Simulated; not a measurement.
The system is ZnAg.

```
CELL_PARAMETERS angstrom
3.15600 0.00000 0.00000
0.00000 3.15600 0.00000
0.00000 0.00000 3.15600
ATOMIC_POSITIONS crystal
Ag 0.00000 0.00000 0.00000
Zn 0.50000 0.50000 0.50000
```

Base run:

* Program: an electronic-structure code
* Functional: PBEsol
* Potentials or basis: all-electron LAPW, scalar-relativistic
* Cutoff: 261 eV (chosen from the basis error)
* Basis error allowed: 0.001 eV/atom
* k mesh: 8 × 8 × 8
* Occupations: fermi-dirac, width 0.05 eV
* Spin: no spin polarisation

Its results: pressure -3.6 GPa.

Task: The run is repeated on the same cell with these changes: functional from PBEsol to LDA. What comes out?

Result: Pressure -7.9 GPa.

LDA binds more tightly than PBEsol, so the same cell stands under less pressure.

Wall time of the runs with 2 atoms in the input: LDA band structure, 11 s; PBEsol band structure, 11 s. They ran on one thread of Arm Neoverse V2. Each time covers all that its run computed. The hosts were shared, and the program was a development build.
